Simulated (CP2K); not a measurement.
Crystal: BaH2.

```xyz
6
Lattice="4.4620 0.0000 0.0000 -2.2310 3.8642 0.0000 0.0000 0.0000 6.0553" Properties=species:S:1:pos:R:3 pbc="T T T"
Ba    0.0000    2.5762    1.5138
Ba    2.2310    1.2881    4.5415
H     0.0000    0.0000    0.0000
H     0.0000    0.0000    3.0276
H     2.2310    1.2881    1.5138
H     0.0000    2.5762    4.5415
```

The cell comes from a database or a generator and needn't be the stable form of this composition.

Base run:

```yaml
Program: CP2K 2026.2
Functional: HLE17
Potentials_or_basis: POTENTIAL_UZH Ba GTH-PBE-q10, H GTH-PBE-q1; DZVP-MOLOPT-PBE-GTH basis
Density_cutoff: 10885 eV
k_mesh: 7 × 7 × 5
Occupations: fermi-dirac, width 0.05 eV
Spin: no spin polarisation
```

Its results: pressure -3.6 GPa.

Q: The run is repeated on the same cell with these changes: functional from HLE17 to LDA. What comes out?

A: Pressure -2.4 GPa.

Caveats: the potentials were made for another functional, which shifts forces and pressure; the basis of atomic orbitals isn't converged, which shifts pressures, moduli and gaps; the potentials were made for a functional far from this one (some runs).

Wall times with 6 atoms in the input: LDA band structure, 15 s; HLE17 band structure, 35 s. They ran on 4 MPI ranks of Arm Neoverse V1. Launch command: `OMP_NUM_THREADS=1 mpirun -n 4 cp2k.psmp -i bah2_bands.inp -o bah2_bands.out`. This isn't a like-for-like benchmark. The hosts were shared, so the times are rough.
